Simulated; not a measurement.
# CdHgTe2: what a guessed cell relaxes into

The task: take a trial cell of CdHgTe2 to zero force and stress.

Computed with an electronic-structure code (DFT PBE, scalar-relativistic, plane waves, PAW, unless a step's input says otherwise).

### 1 The structure to begin with

The structure is trigonal, space group P3m1 (No. 156). The conventional cell has a = 4.389 Å, b = 4.389 Å, c = 7.202 Å, α = 90.00°, β = 90.00°, γ = 120.00°. Cd (site symmetry 3m) has 4 Te at 2.69 to 2.70 Å as nearest neighbours. Around Hg (site symmetry 3m) lie 4 Te at 2.69 to 2.70 Å. Te (site symmetry 3m) has 3 Hg at 2.69 Å and 1 Cd at 2.70 Å as nearest neighbours. Te (site symmetry 3m) has 3 Cd at 2.69 Å and 1 Hg at 2.70 Å as nearest neighbours.

Coordinates:

```
Cd Hg Te
1.0
     4.38934    0.00000    0.00000
    -2.19467    3.80128    0.00000
     0.00000    0.00000    7.20219
Cd Hg Te
1 1 2
Direct
  0.33333 0.66667 0.00036
  0.66667 0.33333 0.50036
  0.33333 0.66667 0.37464
  0.66667 0.33333 0.87464
```

The start is an ordering of an alloy on its end members' structure types: elements ordered on the sites of the CdTe type, Cd/Hg on Cd (P3m1, No. 156).

### 2 A first look at the guess

input.yaml reads:

```yaml
crystal:
  lattice:
    - [4.38933998, 0.0, 0.0]
    - [-2.19466999, 3.80127993, 0.0]
    - [0.0, 0.0, 7.202188]
  atoms:
    - { symbol: Cd, position: [0.33333333, 0.66666667, 0.00036456] }
    - { symbol: Hg, position: [0.66666667, 0.33333333, 0.50036456] }
    - { symbol: Te, position: [0.33333333, 0.66666667, 0.37463543] }
    - { symbol: Te, position: [0.66666667, 0.33333333, 0.87463543] }
basis:
  ecutwfc: 420
kpoints:
  mp_grid: { grid: [6, 6, 4] }
hamiltonian:
  xc: pbe
scf:
  occupations: { method: gaussian, width: 0.1 }
  lower_state_search: "off"
output:
  forces: true
  stress: true
  eigenvalues: true
```

Launch:

```bash
> dft run input.yaml --threads 1 --pin off --max-ram 2560MiB --backend cpu --events-out ev --progress --plain --runs-dir out
```

Log, cut to the lines that bear on the results:

```text
[...]
SCF converged after 7 iterations
Free energy (F): -36028.305840 eV
[...]
E sigma→0 (E₀):  -36028.305695 eV
Entropy (-TS):   -0.000291 eV (-0.073 meV/atom)
Fermi energy:    10.236152 eV
[...]
--- Forces (eV/Å), atoms counted from 1 ---
  atom   1  Cd     0.00000000    -0.00000000    -0.00036131
  atom   2  Hg    -0.00000000     0.00000000     0.03789467
  atom   3  Te    -0.00000000    -0.00000000    -0.16133130
  atom   4  Te     0.00000000     0.00000000     0.12380525
[...]
--- Stress (GPa, compression-positive) ---
       10.940203       0.000000       0.000000
        0.000000      10.940203      -0.000000
        0.000000       0.000000      11.063717
  P = ⅓ Tr σ = 10.9814 GPa (109.814 kbar)
--- Band table (eV; the first three rows and the last of 24) ---
[...]
```

It took 5.8 s on 1 thread of Intel Xeon 6975P-C (Granite Rapids), shared host; peak memory 0.46 GiB.

From the probe: pressure 11.0 GPa, largest force 0.16 eV/Å, gap on this mesh 0.23 eV. A guess like this is first relaxed loosely on the coarse mesh.

### 3 A loose first relaxation

Changes to input.yaml since step 2:

```diff
@@ -23 +23,6 @@
   eigenvalues: true
+relax:
+  adjacent_minimum: "off"
+  f_tol: 0.04
+  max_steps: 70
+  cell: { stress_tol: 0.4 }
```

Launch:

```bash
> dft run input.yaml --threads 1 --pin off --max-ram 2560MiB --backend cpu --events-out ev --progress --plain --runs-dir out
```

Log:

```text
Warning: RAYON_NUM_THREADS=1 ignored (pool sized by the plan → 1); use --threads N
Engine: dft, x86_64-unknown-linux-gnu
Pseudopotentials: kind: paw
Pseudopotential: Cd, paw, valence charge 20, recommended cutoff 420 eV (normal), Cd.paw
Pseudopotential: Hg, paw, valence charge 20, recommended cutoff 420 eV (normal), Hg.paw
Pseudopotential: Te, paw, valence charge 16, recommended cutoff 420 eV (normal), Te.paw
Functional definition: PBE
  parameter kappa = 0.804
  parameter beta = 0.06672455060314922
  exchange = pbe_x(kappa = kappa, mu = beta*pi^2/3)
  correlation = pbe_c(beta = beta)
Crystal: 4 atoms, lattice volume = 120.169 Å³
Basis set: ecut = 420 eV, 2335 PW (Γ), exchange–correlation on 60×60×100 points (8 copies of the dense FFT grid, shifted against one another)
Bands: 44, of which v1, the nominal top of the filled ones, is band 36 counted from 1 (35 counted from 0)
Symmetry: 6 space group operations
Space group: P3m1 (ITA 156), of the structure as read, at distance tolerance 4.9e-5 Å
k-points: 24 of 144 (time reversal used)
Non-local potential: Cd, projectors of the file, l = 0: 3, l = 1: 2, l = 2: 2, l = 3: 1
Non-local potential: Hg, projectors of the file, l = 0: 3, l = 1: 2, l = 2: 2, l = 3: 1
Non-local potential: Te, projectors of the file, l = 0: 2, l = 1: 2, l = 2: 2, l = 3: 2
PAW form: soft (Blöchl's): semilocal exchange-correlation on the pseudo side does not see the compensation charge
PAW one-centre angular grid: Cd, 590 points (default); XC on 64 Gauss nodes
PAW one-centre angular grid: Hg, 590 points (default); XC on 64 Gauss nodes
PAW one-centre angular grid: Te, 590 points (default); XC on 64 Gauss nodes
Initial density: superposition of atomic densities (neutral atoms: chi_scale 0, normalization atom), corrected by the library's trained network
Initial wavefunctions: pseudopotential atomic-orbital guess
Functional: x = pbe(κ = 0.804, μ = 0.2195149727645171), c = pbe(β = 0.06672455060314922)
SCF iter   1: F=—  HF=-36028.305732 eV  |F-HF|=—  |Δ(HF+E_count)|=         —  Δρ=1.18e-3  dr2=3.22e-3  ethr=1.77e-3  ⟨swp⟩=8.0  Hψ=4450  notcnv=0  defer=1
preconditioner: auto → Resta (q_TF=auto, 2.505 Å⁻¹)  ε∞=4.1  [insulator: Δε(μ)=0.221 eV  Ē_g=11.592 eV  σ=0.100 eV  W_gap=0.88  n_scr=34 (ndim 8)  ℏωp=20.3 eV  f_vac=0.148  D(μ)=0.06/eV (n_scr^D=0)  ε∞_Penn≈4.1]
SCF iter   2: F=—  HF=-36028.305914 eV  |F-HF|=—  |Δ(HF+E_count)|=   1.82e-4  Δρ=7.07e-4  dr2=1.23e-3  ethr=4.48e-6  ⟨swp⟩=3.3  Hψ=2016  notcnv=0  defer=1
SCF iter   3: F=—  HF=-36028.305804 eV  |F-HF|=—  |Δ(HF+E_count)|=   1.10e-4  Δρ=2.91e-4  dr2=1.04e-4  ethr=1.70e-6  ⟨swp⟩=2.0  Hψ=1422  notcnv=0  defer=1
SCF iter   4: F=—  HF=-36028.305822 eV  |F-HF|=—  |Δ(HF+E_count)|=   1.80e-5  Δρ=1.18e-4  dr2=2.08e-5  ethr=1.45e-7  ⟨swp⟩=2.0  Hψ=1790  notcnv=0  defer=1
SCF iter   5: F=—  HF=-36028.305835 eV  |F-HF|=—  |Δ(HF+E_count)|=   1.32e-5  Δρ=5.89e-5  dr2=4.73e-6  ethr=2.89e-8  ⟨swp⟩=2.3  Hψ=1325  notcnv=0  defer=1
SCF iter   6: F=—  HF=-36028.305840 eV  |F-HF|=—  |Δ(HF+E_count)|=   4.44e-6  Δρ=1.74e-5  dr2=4.49e-7  ethr=6.57e-9  ⟨swp⟩=2.0  Hψ=1810  notcnv=0  defer=1
SCF iter   7: F=-36028.305840 eV  HF=-36028.305840 eV  |F-HF|=7.69e-8  |Δ(HF+E_count)|=   3.00e-7  Δρ=4.95e-6  dr2=3.54e-8  ethr=1.39e-10  ⟨swp⟩=10.3  Hψ=4771  notcnv=0
SCF 1 converged in 7 iterations: F = -36028.305840 eV  dr2 = 3.54e-8
relax step   1: F+E_penalty+E_count = -36028.30584012 eV  Δ(F+E_penalty+E_count) = +0.000e0 eV  max|allowed force component| = 1.613e-1 eV/Å  Δτ_max = 0.0000 Å  P = +10.981 GPa  Ω = 120.169 Å³  (7 SCF iters, dr2 threshold 1.00e-7 eV, accepted)
Crystal: 4 atoms, lattice volume = 138.372 Å³
Basis set: ecut = 420 eV, 2743 PW (Γ), exchange–correlation on 60×60×100 points (8 copies of the dense FFT grid, shifted against one another)
Initial density: handed on by an earlier stage of this run
Initial wavefunctions: those handed on with the density
iter 1 solved again at ethr=1.51e-4 eV; its pass at ethr=3.10e-3 eV (dr2=1.08e-1 eV) is discarded
SCF iter   1: F=—  HF=-36029.016740 eV  |F-HF|=—  |Δ(HF+E_count)|=         —  Δρ=5.13e-3  dr2=1.10e-1  ethr=1.51e-4  ⟨swp⟩=1.3  Hψ=5480  notcnv=0
preconditioner: auto → Resta (q_TF=auto, 2.447 Å⁻¹)  ε∞=4.0  [insulator: Δε(μ)=0.791 eV  Ē_g=10.963 eV  σ=0.100 eV  W_gap=0.61  n_scr=34 (ndim 8)  ℏωp=18.9 eV  f_vac=0.197  D(μ)=0.23/eV (n_scr^D=0)  ε∞_Penn≈4.0]
SCF iter   2: F=—  HF=-36028.991870 eV  |F-HF|=—  |Δ(HF+E_count)|=   2.49e-2  Δρ=2.02e-3  dr2=1.51e-2  ethr=1.51e-4  ⟨swp⟩=2.0  Hψ=1484  notcnv=0
SCF iter   3: F=—  HF=-36028.988947 eV  |F-HF|=—  |Δ(HF+E_count)|=   2.92e-3  Δρ=7.72e-4  dr2=1.74e-3  ethr=2.10e-5  ⟨swp⟩=1.3  Hψ=1262  notcnv=0
SCF iter   4: F=—  HF=-36028.989167 eV  |F-HF|=—  |Δ(HF+E_count)|=   2.19e-4  Δρ=2.17e-4  dr2=1.38e-4  ethr=2.42e-6  ⟨swp⟩=2.0  Hψ=1376  notcnv=0
SCF iter   5: F=—  HF=-36028.989338 eV  |F-HF|=—  |Δ(HF+E_count)|=   1.71e-4  Δρ=1.09e-4  dr2=2.13e-5  ethr=1.91e-7  ⟨swp⟩=2.0  Hψ=1425  notcnv=0
SCF iter   6: F=—  HF=-36028.989358 eV  |F-HF|=—  |Δ(HF+E_count)|=   2.05e-5  Δρ=3.56e-5  dr2=2.21e-6  ethr=2.96e-8  ⟨swp⟩=2.0  Hψ=1425  notcnv=0
SCF iter   7: F=-36028.989363 eV  HF=-36028.989363 eV  |F-HF|=1.30e-7  |Δ(HF+E_count)|=   4.75e-6  Δρ=1.52e-5  dr2=3.22e-7  ethr=5.56e-10  ⟨swp⟩=10.4  Hψ=4976  notcnv=0
SCF 2 converged in 7 iterations: F = -36028.989363 eV  dr2 = 3.22e-7
relax step   2: F+E_penalty+E_count = -36028.98936333 eV  Δ(F+E_penalty+E_count) = -6.835e-1 eV  max|allowed force component| = 9.847e-2 eV/Å  Δτ_max = 0.0197 Å  P = +2.216 GPa  Ω = 138.372 Å³  energy of the carried Pulay correction = -4.318e-3 eV  (7 SCF iters, dr2 threshold 4.00e-7 eV, accepted)
Crystal: 4 atoms, lattice volume = 143.957 Å³
Basis set: ecut = 420 eV, 2803 PW (Γ), exchange–correlation on 60×60×100 points (8 copies of the dense FFT grid, shifted against one another)
iter 1 solved again at ethr=6.53e-6 eV; its pass at ethr=3.10e-3 eV (dr2=4.70e-3 eV) is discarded
SCF iter   1: F=—  HF=-36029.038034 eV  |F-HF|=—  |Δ(HF+E_count)|=         —  Δρ=1.17e-3  dr2=4.95e-3  ethr=6.53e-6  ⟨swp⟩=2.0  Hψ=5210  notcnv=0
preconditioner: auto → Resta (q_TF=auto, 2.431 Å⁻¹)  ε∞=4.0  [insulator: Δε(μ)=0.791 eV  Ē_g=10.746 eV  σ=0.100 eV  W_gap=0.61  n_scr=34 (ndim 8)  ℏωp=18.6 eV  f_vac=0.201  D(μ)=0.24/eV (n_scr^D=0)  ε∞_Penn≈4.0]
SCF iter   2: F=—  HF=-36029.036991 eV  |F-HF|=—  |Δ(HF+E_count)|=   1.04e-3  Δρ=5.14e-4  dr2=7.23e-4  ethr=6.53e-6  ⟨swp⟩=2.0  Hψ=1311  notcnv=0
SCF iter   3: F=—  HF=-36029.036876 eV  |F-HF|=—  |Δ(HF+E_count)|=   1.14e-4  Δρ=1.78e-4  dr2=7.91e-5  ethr=1.00e-6  ⟨swp⟩=2.0  Hψ=1136  notcnv=0
SCF iter   4: F=—  HF=-36029.036944 eV  |F-HF|=—  |Δ(HF+E_count)|=   6.73e-5  Δρ=5.03e-5  dr2=7.72e-6  ethr=1.10e-7  ⟨swp⟩=2.0  Hψ=1483  notcnv=0
SCF iter   5: F=—  HF=-36029.036951 eV  |F-HF|=—  |Δ(HF+E_count)|=   7.20e-6  Δρ=2.35e-5  dr2=1.18e-6  ethr=1.07e-8  ⟨swp⟩=2.0  Hψ=1489  notcnv=0
SCF iter   6: F=-36029.036953 eV  HF=-36029.036952 eV  |F-HF|=1.99e-7  |Δ(HF+E_count)|=   1.52e-6  Δρ=6.87e-6  dr2=1.07e-7  ethr=5.56e-10  ⟨swp⟩=7.2  Hψ=4391  notcnv=0
SCF 3 converged in 6 iterations: F = -36029.036953 eV  dr2 = 1.07e-7
relax step   3: F+E_penalty+E_count = -36029.03695250 eV  Δ(F+E_penalty+E_count) = -4.759e-2 eV  max|allowed force component| = 3.071e-2 eV/Å  Δτ_max = 0.0171 Å  P = +0.589 GPa  Ω = 143.957 Å³  energy of the carried Pulay correction = -5.524e-3 eV  (6 SCF iters, dr2 threshold 4.00e-7 eV, accepted)
Crystal: 4 atoms, lattice volume = 146.111 Å³
Basis set: ecut = 420 eV, 2863 PW (Γ), exchange–correlation on 60×60×100 points (8 copies of the dense FFT grid, shifted against one another)
iter 1 solved again at ethr=1.22e-6 eV; its pass at ethr=3.10e-3 eV (dr2=8.81e-4 eV) is discarded
SCF iter   1: F=—  HF=-36029.041056 eV  |F-HF|=—  |Δ(HF+E_count)|=         —  Δρ=5.05e-4  dr2=1.21e-3  ethr=1.22e-6  ⟨swp⟩=2.6  Hψ=5347  notcnv=0
preconditioner: auto → Resta (q_TF=auto, 2.425 Å⁻¹)  ε∞=4.0  [insulator: Δε(μ)=0.785 eV  Ē_g=10.678 eV  σ=0.100 eV  W_gap=0.62  n_scr=34 (ndim 8)  ℏωp=18.4 eV  f_vac=0.202  D(μ)=0.24/eV (n_scr^D=0)  ε∞_Penn≈4.0]
SCF iter   2: F=—  HF=-36029.040785 eV  |F-HF|=—  |Δ(HF+E_count)|=   2.71e-4  Δρ=2.03e-4  dr2=1.69e-4  ethr=1.22e-6  ⟨swp⟩=2.0  Hψ=1320  notcnv=0
SCF iter   3: F=—  HF=-36029.040804 eV  |F-HF|=—  |Δ(HF+E_count)|=   1.90e-5  Δρ=7.69e-5  dr2=1.96e-5  ethr=2.34e-7  ⟨swp⟩=2.0  Hψ=1148  notcnv=0
SCF iter   4: F=—  HF=-36029.040804 eV  |F-HF|=—  |Δ(HF+E_count)|=   8.19e-8  Δρ=2.29e-5  dr2=1.56e-6  ethr=2.72e-8  ⟨swp⟩=2.0  Hψ=1262  notcnv=0
SCF iter   5: F=-36029.040805 eV  HF=-36029.040805 eV  |F-HF|=1.98e-7  |Δ(HF+E_count)|=   1.06e-6  Δρ=1.19e-5  dr2=2.53e-7  ethr=5.56e-10  ⟨swp⟩=7.0  Hψ=4862  notcnv=0
SCF 4 converged in 5 iterations: F = -36029.040805 eV  dr2 = 2.53e-7
relax step   4: F+E_penalty+E_count = -36029.04080539 eV  Δ(F+E_penalty+E_count) = -3.853e-3 eV  max|allowed force component| = 1.021e-2 eV/Å  Δτ_max = 0.0053 Å  P = +0.043 GPa  Ω = 146.111 Å³  energy of the carried Pulay correction = -5.976e-3 eV  (5 SCF iters, dr2 threshold 4.00e-7 eV, accepted)
Basis set: ecut = 420 eV, 2863 PW (Γ), exchange–correlation on 64×64×108 points (8 copies of the dense FFT grid, shifted against one another)
Initial wavefunctions: pseudopotential atomic-orbital guess (no wavefunctions were taken with the density)
iter 1 solved again at ethr=4.59e-7 eV; its pass at ethr=3.10e-3 eV (dr2=3.31e-4 eV) is discarded
SCF iter   1: F=—  HF=-36029.034271 eV  |F-HF|=—  |Δ(HF+E_count)|=         —  Δρ=5.06e-4  dr2=1.71e-5  ethr=4.59e-7  ⟨swp⟩=3.6  Hψ=6850  notcnv=0
preconditioner: auto → Resta (q_TF=auto, 2.425 Å⁻¹)  ε∞=4.0  [insulator: Δε(μ)=0.792 eV  Ē_g=10.675 eV  σ=0.100 eV  W_gap=0.62  n_scr=34 (ndim 8)  ℏωp=18.4 eV  f_vac=0.204  D(μ)=0.24/eV (n_scr^D=0)  ε∞_Penn≈4.0]
SCF iter   2: F=—  HF=-36029.042570 eV  |F-HF|=—  |Δ(HF+E_count)|=   8.30e-3  Δρ=2.56e-4  dr2=4.02e-6  ethr=2.38e-8  ⟨swp⟩=2.0  Hψ=1489  notcnv=0
SCF iter   3: F=—  HF=-36029.045660 eV  |F-HF|=—  |Δ(HF+E_count)|=   3.09e-3  Δρ=2.91e-5  dr2=2.31e-7  ethr=5.58e-9  ⟨swp⟩=2.4  Hψ=1739  notcnv=0
SCF iter   4: F=—  HF=-36029.045693 eV  |F-HF|=—  |Δ(HF+E_count)|=   3.26e-5  Δρ=5.52e-6  dr2=5.89e-8  ethr=3.20e-10  ⟨swp⟩=2.0  Hψ=1873  notcnv=0
SCF iter   5: F=—  HF=-36029.045693 eV  |F-HF|=—  |Δ(HF+E_count)|=   4.92e-7  Δρ=1.69e-6  dr2=1.08e-8  ethr=8.18e-11  ⟨swp⟩=2.0  Hψ=1482  notcnv=0
SCF iter   6: F=-36029.045693 eV  HF=-36029.045693 eV  |F-HF|=9.46e-11  |Δ(HF+E_count)|=   4.62e-8  Δρ=6.69e-7  dr2=6.58e-10  ethr=3.56e-12  ⟨swp⟩=6.5  Hψ=4142  notcnv=0
SCF 5 converged in 6 iterations: F = -36029.045693 eV  dr2 = 6.58e-10
relax step   5: F+E_penalty+E_count = -36029.04569350 eV  Δ(F+E_penalty+E_count) = -4.888e-3 eV  max|allowed force component| = 1.041e-2 eV/Å  Δτ_max = 0.0000 Å  P = +0.059 GPa  Ω = 146.111 Å³  stress off target by 6.84e-2 GPa  SCF on the basis re-selected at this cell (its energy is not comparable with the rows above)  (6 SCF iters)
basis re-selected at this cell: Δ(F+E_penalty+E_count) = -4.888e-3 eV, ΔP = +0.016 GPa vs the last step (what re-selecting the basis moved, of the pressure what is left beyond the Pulay correction that the steps carried, after the strain that the cell walked since its last selection, with what the two solves' SCF thresholds leave and, on support functions, any second-order correction that the steps lacked; it is no measure of the basis error at this ecutwfc). The dense FFT grid was sized anew with the basis: this SCF ran on 32×32×54 points, the steps before it on 30×30×50, so part of this shift can come from that change (see relax.cell in the input reference). This SCF's stress stands 6.84e-2 GPa from its target on what of the cell is left free (relax.cell.stress_tol is 4.00e-1 GPa) and its largest allowed force component is 1.04e-2 eV/Å (relax.f_tol is 4.00e-2 eV/Å): within both
SCF converged after 6 iterations
Free energy (F): -36029.045693 eV
Harris-Foulkes:  -36029.045693 eV  (|F-HF|=9.46e-11)
Internal energy: -36029.044494 eV  (E = F + TS)
E sigma→0 (E₀):  -36029.045094 eV
Entropy (-TS):   -0.001199 eV (-0.300 meV/atom)
Fermi energy:    7.062883 eV
--- Per-component energies (eV) ---
  E_band       = -1622.251578
  E_kinetic    = 1467.356747
  E_local      = -10568.019663  (includes V_loc(G=0)·N_el)
  E_nonlocal   = -514.360898
  E_hartree    = 5212.459218
  E_xc         = -644.307759
  E_vxc        = -690.236891  (∫ρ·V_xc dr)
  E_paw        = -23352.794877  (= ΣΔE_a)
  E_vpaw       = -1741.907150  (= ΣTr[D̂ρ^β])
  E_aug_tail   = 0.000559  (compensation charges beyond the density's cutoff)
  E_ewald      = -7629.377822
  E_smearing   = -0.001199  (= −TS)
  E_closure    = -0.000000  (closes the sum)
  Σ components = -36029.045693   (vs F -36029.045693, Δ=0.00e0)
--- Forces (eV/Å), atoms counted from 1 ---
  atom   1  Cd    -0.00000000     0.00000000    -0.00145630
  atom   2  Hg     0.00000000    -0.00000000    -0.00282681
  atom   3  Te    -0.00000000     0.00000000     0.01041249
  atom   4  Te     0.00000000    -0.00000000    -0.00612353
  max |Σ_I F_I| component: 5.84e-6 eV/Å
--- Stress (GPa, compression-positive) ---
        0.054568      -0.000000       0.000000
        0.000000       0.054568      -0.000000
        0.000000      -0.000000       0.068351
  P = ⅓ Tr σ = 0.0592 GPa (0.592 kbar)
--- Band table (eV; the first three rows and the last of 24) ---
  k-point 0: bands = ["-107.3781", "-95.1534", "-56.2168", "-56.2146", "-56.2146", "-55.8366", "-55.8366", "-55.8338", "-29.2451", "-29.2451", "-29.2259", "-29.2259", "-29.2244", "-29.1305", "-29.1208", "-29.1208", "-29.1026", "-29.1026", "-4.1289", "-3.6978", "-1.2250", "-1.2250", "-1.0421", "-1.0416", "-1.0416", "0.3557", "0.3557", "0.6937", "0.7206", "0.7206", "2.4790", "6.2183", "6.2183", "6.7463", "6.9846", "7.0417", "7.0417", "8.2276", "11.4779", "11.4779", "11.6867", "12.6138", "12.6138", "13.8246"]
  k-point 1: bands = ["-107.3781", "-95.1534", "-56.2168", "-56.2146", "-56.2146", "-55.8366", "-55.8366", "-55.8338", "-29.2451", "-29.2451", "-29.2259", "-29.2259", "-29.2244", "-29.1305", "-29.1208", "-29.1208", "-29.1026", "-29.1026", "-4.0753", "-3.7521", "-1.2251", "-1.2251", "-1.0691", "-1.0419", "-1.0419", "0.3555", "0.3555", "0.5697", "0.7203", "0.7203", "2.9596", "5.5293", "6.3098", "6.3098", "6.9238", "6.9238", "7.8331", "8.4911", "11.4225", "11.5966", "11.5966", "12.3806", "12.3806", "13.3546"]
  k-point 2: bands = ["-107.3781", "-95.1534", "-56.2168", "-56.2145", "-56.2145", "-55.8366", "-55.8366", "-55.8338", "-29.2451", "-29.2451", "-29.2259", "-29.2259", "-29.2244", "-29.1305", "-29.1208", "-29.1208", "-29.1026", "-29.1026", "-3.9885", "-3.8396", "-1.2251", "-1.2251", "-1.0961", "-1.0421", "-1.0421", "0.3554", "0.3554", "0.4758", "0.7200", "0.7200", "3.7527", "4.5106", "6.4611", "6.4611", "6.7467", "6.7467", "8.0948", "8.7415", "11.8654", "11.8654", "11.8798", "12.0113", "12.0113", "12.1010"]
  k-point 23: bands = ["-107.3781", "-95.1534", "-56.2168", "-56.2146", "-56.2146", "-55.8366", "-55.8366", "-55.8338", "-29.2451", "-29.2450", "-29.2260", "-29.2259", "-29.2242", "-29.1303", "-29.1209", "-29.1208", "-29.1024", "-29.1024", "-3.6068", "-3.5996", "-1.1601", "-1.0827", "-1.0654", "-1.0480", "-0.7450", "0.4760", "0.6486", "0.6523", "0.7030", "1.0587", "2.1365", "2.9235", "4.6406", "4.7840", "5.8284", "5.9350", "9.0767", "9.8034", "11.9376", "12.2130", "12.2307", "12.2957", "13.9941", "14.2506"]
--- Relaxed structure (4 steps of the walk, 4 accepted, 1 SCFs on fresh bases) ---
  F+E_penalty+E_count = -36029.04569350 eV   max|allowed force component| = 1.041e-2 eV/Å   (the final SCF, on the basis selected at the relaxed cell)
  cell:  # Å, volume = 146.1108 Å³
    - [4.687557198223326, 5.181858438705842e-33, 7.542018897326327e-17]
    - [-2.343778599111663, 4.059543615354007, -3.7710094486631635e-17]
    - [1.2375217740041695e-16, 8.994777162746952e-33, 7.678186716796153]
  atoms:
    - { symbol: Cd, position: [0.3333333333333334, 0.6666666666666667, -0.0006527171474371224] }
    - { symbol: Hg, position: [0.6666666666666667, 0.33333333333333337, 0.5006855387071799] }
    - { symbol: Te, position: [0.3333333333333334, 0.6666666666666667, 0.3737528475755901] }
    - { symbol: Te, position: [0.6666666666666667, 0.33333333333333337, 0.8762143108646671] }
```

It took 29 s on 1 thread of Intel Xeon 6975P-C (Granite Rapids), shared host; peak memory 0.48 GiB.

Relaxation path:

| step | energy from step 1 (eV/cell) | largest force component (eV/Å) | pressure (GPa) | volume (Å³) |
| --- | --- | --- | --- | --- |
| 1 | 0.0000 | 0.1613 | 10.98 | 120.17 |
| 2 | -0.6835 | 0.0985 | 2.22 | 138.37 |
| 3 | -0.7311 | 0.0307 | 0.59 | 143.96 |
| 4 | -0.7350 | 0.0102 | 0.04 | 146.11 |
| 5 | -0.7399 | 0.0104 | 0.06 | 146.11 |

Step 1 is the start. Step 5 repeats the geometry before it on a plane-wave basis chosen anew for that cell, so its energy need not be comparable with the rows above.

|  | before | after | change |
| --- | --- | --- | --- |
| a (Å) | 4.389 | 4.688 | +6.8 % |
| b (Å) | 4.389 | 4.688 | +6.8 % |
| c (Å) | 7.202 | 7.678 | +6.6 % |
| volume (Å³/atom) | 30.04 | 36.53 | +21.6 % |
| shortest distance (Å) | 2.691 | 2.867 | +6.5 % |
| space group (0.01 Å) | P3m1 | P3m1 | same |

The run keeps the 6 symmetry operations of the start, so it could not have lowered the symmetry.

(Continued in part 2 of 2.)
